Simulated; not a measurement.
**WB2 (B2W-type): zero-pressure volume and bulk modulus with rPW86-PBE + rVV10**

The task here is to estimate one member of a computed series from the others.

Method: DFT rPW86-PBE + rVV10, scalar-relativistic, plane waves, PAW.

1 further run of the same task is left out (set aside as unsound or not needed). Runs told in other sessions of the task aren't counted.

## The starting structure

Symmetry: P6/mmm, No. 191, hexagonal system. Conventional cell: a = 2.933 Å, b = 2.933 Å, c = 3.234 Å, α = 90.00°, β = 90.00°, γ = 120.00°. B (site symmetry -6m2) has 3 B at 1.69 Å and 6 W at 2.34 Å in its first shell of neighbours. W (site symmetry 6/mmm) has 12 B at 2.34 Å in its first shell of neighbours.

Coordinates:

```
B W
1.0
     2.93300    0.00000    0.00000
    -1.46650    2.54005    0.00000
     0.00000    0.00000    3.23363
B W
2 1
Direct
  0.33333 0.66667 0.50000
  0.66667 0.33333 0.50000
  0.00000 0.00000 0.00000
```

An earlier run on this cell at PBE gave 38.72 GPa at 8.030 Å³/atom (10×10×8 mesh), a metal on this mesh. The cell is compressed at this level.

The first run:

File input.yaml:

```yaml
crystal:
  lattice:
    - [2.9329958584, 0.0, 0.0]
    - [-1.4664979292, 2.5400489226, 0.0]
    - [0.0, 0.0, 3.2336311512]
  atoms:
    - { symbol: B, position: [0.3333333333, 0.6666666667, 0.5] }
    - { symbol: B, position: [0.6666666667, 0.3333333333, 0.5] }
    - { symbol: W, position: [0.0, 0.0, 0.0] }
basis:
  ecutwfc: 420
  ecutrho_ratio: 4
kpoints:
  mp_grid: { grid: [10, 10, 8] }
hamiltonian:
  xc: { exchange: rpw86, correlation: pbe }
  dispersion: rvv10
scf:
  occupations: { method: gaussian, width: 0.05 }
output:
  forces: true
  stress: true
  eigenvalues: true
relax:
  f_tol: 0.02
  max_steps: 40
  cell: { stress_tol: 0.2, fix: [volume] }
```

Command:

```sh
> dft run input.yaml --threads 4 --pin off --max-ram 8192MiB --backend cpu --events-out ev --progress --plain --runs-dir out
```

Steps of the session up to this table: At the given cell; Stepping to 8.994 Å³/atom; Stepping to 8.951 Å³/atom; Volume × 0.98 of the new zero; Volume × 1.02 of the new zero; Volume × 0.96 of the new zero; Volume × 1.04 of the new zero.

One of the session's tables, all rows but one given; the rest of the session is left out.

It belongs to the step «Energy and pressure against volume». 

```
volume (Å³/atom)  energy (meV/atom)  pressure (GPa)
           8.593              15.05           13.97
           8.772                  ?               ?
           8.951               0.00            0.05
           9.130               3.38           -5.86
           9.309              12.80          -10.68
```

Estimate the missing values for volume (Å³/atom) = 8.772.

Worked estimate for «energy (meV/atom)». A straight line through the neighbours (8.593, 15.05) and (8.951, 0.00) gives 15.05 + (0.00 − 15.05) × (8.772 − 8.593) / (8.951 − 8.593) = 7.53; a parabola fitted to 3 rows on both sides gives 3.89.

The run gave: energy (meV/atom): 3.64; pressure (GPa): 6.63. In «energy (meV/atom)» the line misses by +3.89 and the parabola by +0.25.

Timing: 8 of the runs behind this (inputs of 3 atoms) took 2.1 to 4.8 s of wall time each (median 2.8 s), on 4 threads of Arm Neoverse V2. Of these: PBE fixed-volume relaxation, 4.7 s. The hosts were shared, so the times are rough. The program was a development build.
